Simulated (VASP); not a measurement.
# CsSnBr3 in VASP: reference runs

Aim: a first look at CsSnBr3 with PBE, on the cell as given.

All numbers are computed with VASP 6.6.1; they aren't measurements. Logs are shortened: lines on timing, memory, paths and dates and some standing lists are left out, and cuts for length are marked.

### 1 The cell of the first run

The cell holds a slab with vacuum, 10 atoms: a = 5.839 Å, b = 5.839 Å, c = 23.759 Å, α = 90.00°, β = 90.00°, γ = 90.00°.

### 2 Single point, PBE (the (1 0 0) slab of CsSnBr3, cut from the database cell, not relaxed)

Contents of INCAR:

```
ALGO = Normal ; DIPOL = 0.5 0.5 0.488
EDIFF = 1E-7 ; ENCUT = 520
GGA = PE ; IDIPOL = 3
ISIF = 2 ; ISMEAR = -1
LASPH = T ; LCHARG = F
LDIPOL = T ; LREAL = F
LWAVE = F ; NBANDS = 55
NELM = 60 ; PREC = Accurate
SIGMA = 0.05
```

Contents of KPOINTS:

```
k-points
0
Gamma
  5 5 1
```

Contents of POSCAR:

```
CsSnBr3
1.0
    5.8390056100      0.0000000000      0.0000000000
    0.0000000000      5.8390056100      0.0000000000
    0.0000000000      0.0000000000     23.7585084150
Sn Br Cs
2 6 2
Direct
    0.5000000000      0.5000000000      0.3156763829
    0.5000000000      0.5000000000      0.5614412057
    0.0000000000      0.5000000000      0.3156763829
    0.5000000000      0.0000000000      0.3156763829
    0.5000000000      0.5000000000      0.4385587943
    0.0000000000      0.5000000000      0.5614412057
    0.5000000000      0.0000000000      0.5614412057
    0.5000000000      0.5000000000      0.6843236171
    0.0000000000      0.0000000000      0.4385587943
    0.0000000000      0.0000000000      0.6843236171
```

Potentials or basis: VASP PAW PBE potentials, release 64 (Sn_d, Br, Cs_sv).

Launch:

```bash
$ cat potpaw_PBE.64/Sn_d/POTCAR potpaw_PBE.64/Br/POTCAR potpaw_PBE.64/Cs_sv/POTCAR > POTCAR
$ mpirun -np 1 vasp_std > vasp.out
```

OUTCAR:

```text
EDIFF = 1E-7
   ENCUT = 520
   GGA = PE
   ISIF = 2
   ISMEAR = -1
   LASPH = T
   LREAL = F
   NELM = 60
   PREC = Accurate

 ion  position               nearest neighbor table
   1  0.500  0.500  0.316-   3 2.92   4 2.92   4 2.92   3 2.92   5 2.92
   2  0.500  0.500  0.561-   6 2.92   7 2.92   7 2.92   6 2.92   5 2.92   8 2.92
   3  0.000  0.500  0.316-   1 2.92   1 2.92
   4  0.500  0.000  0.316-   1 2.92   1 2.92
   5  0.500  0.500  0.439-   1 2.92   2 2.92
   6  0.000  0.500  0.561-   2 2.92   2 2.92
   7  0.500  0.000  0.561-   2 2.92   2 2.92
   8  0.500  0.500  0.684-   2 2.92
   9  0.000  0.000  0.439-
  10  0.000  0.000  0.684-

  LATTYP: Found a simple tetragonal cell.
 ALAT       =     5.8390056100
 C/A-ratio  =     4.0689305683

  Lattice vectors:

 A1 = (   5.8390056100,   0.0000000000,   0.0000000000)
 A2 = (   0.0000000000,   5.8390056100,   0.0000000000)
 A3 = (   0.0000000000,   0.0000000000,  23.7585084150)

Analysis of symmetry for initial positions (statically):
=====================================================================
 Subroutine PRICEL returns:
 Original cell was already a primitive cell.

 Routine SETGRP: Setting up the symmetry group for a
 simple tetragonal supercell.

 Subroutine GETGRP returns: Found  8 space group operations
 (whereof  8 operations were pure point group operations)
 out of a pool of 16 trial point group operations.

The static configuration has the point symmetry C_4v.

Analysis of symmetry for dynamics (positions and initial velocities):
=====================================================================
 Subroutine PRICEL returns:
 Original cell was already a primitive cell.

 Routine SETGRP: Setting up the symmetry group for a
 simple tetragonal supercell.

 Subroutine GETGRP returns: Found  8 space group operations
 (whereof  8 operations were pure point group operations)
 out of a pool of 16 trial point group operations.

The dynamic configuration has the point symmetry C_4v.

 Subroutine INISYM returns: Found  8 space group operations
 (whereof  8 operations are pure point group operations),
 and found     1 'primitive' translations

----------------------------------------------------------------------------------------

                                     Primitive cell

  volume of cell :     810.0223

  direct lattice vectors                    reciprocal lattice vectors
     5.839005610  0.000000000  0.000000000     0.171262038  0.000000000  0.000000000
     0.000000000  5.839005610  0.000000000     0.000000000  0.171262038  0.000000000
     0.000000000  0.000000000 23.758508415     0.000000000  0.000000000  0.042090184

  length of vectors
     5.839005610  5.839005610 23.758508415     0.171262038  0.171262038  0.042090184

  position of ions in fractional coordinates (direct lattice)
     0.500000000  0.500000000  0.315676383
     0.500000000  0.500000000  0.561441206
     0.000000000  0.500000000  0.315676383
     0.500000000  0.000000000  0.315676383
     0.500000000  0.500000000  0.438558794
     0.000000000  0.500000000  0.561441206
     0.500000000  0.000000000  0.561441206
     0.500000000  0.500000000  0.684323617
     0.000000000  0.000000000  0.438558794
     0.000000000  0.000000000  0.684323617

  ion indices of the primitive-cell ions
   primitive index   ion index
                 1           1
                 2           2
                 3           3
                 4           4
                 5           5
                 6           6
                 7           7
                 8           8
                 9           9
                10          10

----------------------------------------------------------------------------------------

 KPOINTS: k-points

Automatic generation of k-mesh.
 Grid dimensions read from file:
 generate k-points for:    5    5    1

 Generating k-lattice:

  Cartesian coordinates                     Fractional coordinates (reciprocal lattice)
     0.034252408  0.000000000  0.000000000     0.200000000  0.000000000  0.000000000
     0.000000000  0.034252408  0.000000000     0.000000000  0.200000000  0.000000000
     0.000000000  0.000000000  0.042090184     0.000000000  0.000000000  1.000000000

  Length of vectors
     0.034252408  0.034252408  0.042090184

  Shift w.r.t. Gamma in fractional coordinates (k-lattice)
     0.000000000  0.000000000  0.000000000

 Subroutine IBZKPT returns following result:
 ===========================================

 Found      6 irreducible k-points:

 Following reciprocal coordinates:
            Coordinates               Weight
  0.000000  0.000000  0.000000      1.000000
  0.200000  0.000000  0.000000      4.000000
  0.400000  0.000000  0.000000      4.000000
  0.200000  0.200000  0.000000      4.000000
  0.400000  0.200000  0.000000      8.000000
  0.400000  0.400000  0.000000      4.000000
   k-points           NKPTS =      6   k-points in BZ     NKDIM =      6   number of bands    NBANDS=     55
   number of dos      NEDOS =    301   number of ions     NIONS =     10
   total plane-waves  NPLWV = 414720
   dimension x,y,z NGX =    48 NGY =   48 NGZ =  180
   dimension x,y,z NGXF=    96 NGYF=   96 NGZF=  360
   ions per type =               2   6   2
   NGX,Y,Z   is equivalent  to a cutoff of  13.67, 13.67, 12.60 a.u.
   NGXF,Y,Z  is equivalent  to a cutoff of  27.33, 27.33, 25.19 a.u.
 SYSTEM =  unknown system
   PREC   = accura    normal or accurate (medium, high low for compatibility)
   ISTART =      0    job   : 0-new  1-cont  2-samecut
   ICHARG =      2    charge: 1-file 2-atom 10-const
   ISPIN  =      1    spin polarized calculation?
   LNONCOLLINEAR =      F non collinear calculations
   LSORBIT =      F    spin-orbit coupling
   LASPH  =      T    aspherical Exc in radial PAW
   ENCUT  =  520.0 eV  38.22 Ry    6.18 a.u.  10.86 10.86 44.18*2*pi/ulx,y,z
   NELM   =     60;   NELMIN=  2; NELMDL= -5     # of ELM steps
   EDIFF  = 0.1E-06   stopping-criterion for ELM
   LREAL  =      F    real-space projection
   EDIFFG = 0.1E-05   stopping-criterion for IOM
   NSW    =      0    number of steps for IOM
   IBRION =     -1    ionic relax: 0-MD 1-quasi-New 2-CG
   NFREE  =      0    steps in history (QN), initial steepest desc. (CG)
   ISIF   =      2    stress and relaxation
   ISYM   =      2    0-nonsym 1-usesym 2-fastsym
   POTIM  = 0.5000    time-step for ionic-motion
   TEBEG  =    0.0;   TEEND  =   0.0 temperature during run
   PSTRESS=    0.0 pullay stress
   NELECT =      88.0000    total number of electrons
   NUPDOWN=      -1.0000    fix difference up-down
   EMIN   =  10.00;   EMAX   =-10.00  energy-range for DOS
   EFERMI =   0.00;   METHOD = LEGACY
   ISMEAR =    -1;   SIGMA  =   0.05  broadening in eV -4-tet -1-fermi 0-gaus
   EFERMI_NEDOS =   21; number of points for ismear=-14 and -15
   IALGO  =     38    algorithm
   IMIX   =      4    mixing-type and parameters
     AMIX     =   0.40;   BMIX     =  1.00
     AMIX_MAG =   1.60;   BMIX_MAG =  1.00
  volume/ion in A,a.u.               =      81.00       546.63
  Fermi-wavevector in a.u.,A,eV,Ry     =   0.781154  1.476167  8.302299  0.610202
  Thomas-Fermi vector in A             =   1.884613
   LORBIT       =      0    0 simple, 1 ext, 2 COOP (PROOUT), +10 PAW based schemes
   GGA     = PE    functional components
   LHFCALC =     F    Hartree Fock is set to
   AEXX    =    0.0000 exact exchange contribution
   IVDW    =     0    specifies the selected vdW correction
   LEPSILON=     F    determine dielectric tensor
   LRPA    =     F    only Hartree local field effects (RPA)
 non-spin polarized calculation
  energy-cutoff  :      520.00
  volume of cell :      810.02
 maximum number of plane-waves:     21818
 NGX is ok and might be reduce to    48
   NGX = 21   NGY = 21   NGZ = 89

 number of electron      88.0000008 magnetization

 dipolmoment           0.000000      0.000000     -0.445998 electrons x Angstroem

 Free energy of the ion-electron system (eV)
  ---------------------------------------------------
  ext. energy  EPLUGINS =         0.00000000
  ---------------------------------------------------
  free energy    TOTEN  =       -31.10456154 eV

  energy without entropy =      -31.10456154  energy(sigma->0) =      -31.10456154

 E-fermi :  -0.7828     XC(G=0):  -4.1907

 val. band max:       -1.7221187051   @ k =   0.4000   0.4000   0.0000
 cond. band min:       0.1621703815   @ k =   0.4000   0.4000   0.0000
 fundamental gap:      1.8842890866
 Fermi energy:        -0.7827615664

 k-point     1 :       0.0000    0.0000    0.0000
  band No.  band energies     occupation
      1     -23.9261      2.00000
      2     -23.0376      2.00000
      3     -23.0326      2.00000
      4     -23.0105      2.00000
      5     -23.0101      2.00000
      6     -23.0101      2.00000
[... 47 lines left out ...]
     54       3.0334      0.00000
     55       3.1662      0.00000

 k-point     2 :       0.2000    0.0000    0.0000
  band No.  band energies     occupation
      1     -23.9258      2.00000
      2     -23.0363      2.00000
      3     -23.0318      2.00000
      4     -23.0106      2.00000
      5     -23.0102      2.00000
      6     -23.0101      2.00000
[... 47 lines left out ...]
     54       3.1151      0.00000
     55       3.2093      0.00000

 k-point     3 :       0.4000    0.0000    0.0000
  band No.  band energies     occupation
      1     -23.9253      2.00000
      2     -23.0350      2.00000
      3     -23.0297      2.00000
      4     -23.0107      2.00000
      5     -23.0103      2.00000
      6     -23.0101      2.00000
[... 47 lines left out ...]
     54       3.2424      0.00000
     55       3.3436      0.00000

 k-point     4 :       0.2000    0.2000    0.0000
  band No.  band energies     occupation
      1     -23.9255      2.00000
      2     -23.0345      2.00000
      3     -23.0315      2.00000
      4     -23.0106      2.00000
      5     -23.0102      2.00000
      6     -23.0102      2.00000
[... 47 lines left out ...]
     54       2.8741      0.00000
     55       3.0847      0.00000

 k-point     5 :       0.4000    0.2000    0.0000
  band No.  band energies     occupation
      1     -23.9250      2.00000
      2     -23.0329      2.00000
      3     -23.0297      2.00000
      4     -23.0107      2.00000
      5     -23.0103      2.00000
      6     -23.0102      2.00000
[... 47 lines left out ...]
     54       2.9539      0.00000
     55       3.2551      0.00000

 k-point     6 :       0.4000    0.4000    0.0000
  band No.  band energies     occupation
      1     -23.9245      2.00000
      2     -23.0298      2.00000
      3     -23.0294      2.00000
      4     -23.0109      2.00000
      5     -23.0103      2.00000
      6     -23.0103      2.00000
[... 47 lines left out ...]
     54       3.0735      0.00000
     55       3.2630      0.00000

------------------------ aborting loop because EDIFF is reached ----------------------------------------

 vacuum level on the upper side and lower side of the slab       (xc-potential included)        -1.165         1.150

  FORCE on cell =-STRESS in cart. coord.  units (eV):
  Direction    XX          YY          ZZ          XY          YZ          ZX
  --------------------------------------------------------------------------------------
  -------------------------------------------------------------------------------------
  Total       -0.2146822     -0.2146822     -0.7229819      0.0000000      0.0000000     -0.0000000
  in kB       -0.4246290     -0.4246290     -1.4300164      0.0000000      0.0000000     -0.0000000
  external PRESSURE =      -0.7597582 kB  Pullay stress =       0.0000000 kB

 VOLUME and BASIS-vectors are now :
 -----------------------------------------------------------------------------
  energy-cutoff  :      520.00
  volume of cell :      810.02
      direct lattice vectors                 reciprocal lattice vectors
     5.839005610  0.000000000  0.000000000     0.171262038  0.000000000  0.000000000
     0.000000000  5.839005610  0.000000000     0.000000000  0.171262038  0.000000000
     0.000000000  0.000000000 23.758508415     0.000000000  0.000000000  0.042090184

 POSITION                                       TOTAL-FORCE (eV/Angst)
 -----------------------------------------------------------------------------------
      2.91950      2.91950      7.50000         0.000000     -0.000000      0.138580
      2.91950      2.91950     13.33901        -0.000000      0.000000      0.127609
      0.00000      2.91950      7.50000        -0.000000     -0.000000      0.125654
      2.91950      0.00000      7.50000        -0.000000     -0.000000      0.125654
      2.91950      2.91950     10.41950        -0.000000      0.000000     -0.416030
      0.00000      2.91950     13.33901        -0.000000     -0.000000      0.097164
      2.91950      0.00000     13.33901        -0.000000     -0.000000      0.097164
      2.91950      2.91950     16.25851        -0.000000     -0.000000      0.323921
      0.00000      0.00000     10.41950        -0.000000     -0.000000     -0.209717
      0.00000      0.00000     16.25851        -0.000000     -0.000000     -0.409998
 -----------------------------------------------------------------------------------
    total drift:                                0.000000      0.000000      0.000406

  FREE ENERGIE OF THE ION-ELECTRON SYSTEM (eV)
  ---------------------------------------------------
  free  energy   TOTEN  =       -31.1045615442 eV

  energy  without entropy=      -31.1045615397  energy(sigma->0) =      -31.10456154

 vacuum level on the upper side and lower side of the slab         1.551         3.919
```

Run time: 13 min. Hardware: 1 thread of Intel Xeon Platinum 8375C at 2.90GHz (Ice Lake), shared host; peak memory 0.96 GiB.

Results:

```yaml
Free_energy: -31.1046 eV
Largest_force: 0.416 eV/Å
Band_gap_on_the_k_mesh: 1.88 eV, direct
```

Forces in eV/Å, atoms in the order of the input:
```
Sn   0.000  0.000  0.139
Sn   0.000  0.000  0.128
Br   0.000  0.000  0.126
Br   0.000  0.000  0.126
Br   0.000  0.000 -0.416
Br   0.000  0.000  0.097
Br   0.000  0.000  0.097
Br   0.000  0.000  0.324
Cs   0.000  0.000 -0.210
Cs   0.000  0.000 -0.410
```

Caveat: spin-orbit coupling is left out, which moves the levels of the heavy elements.
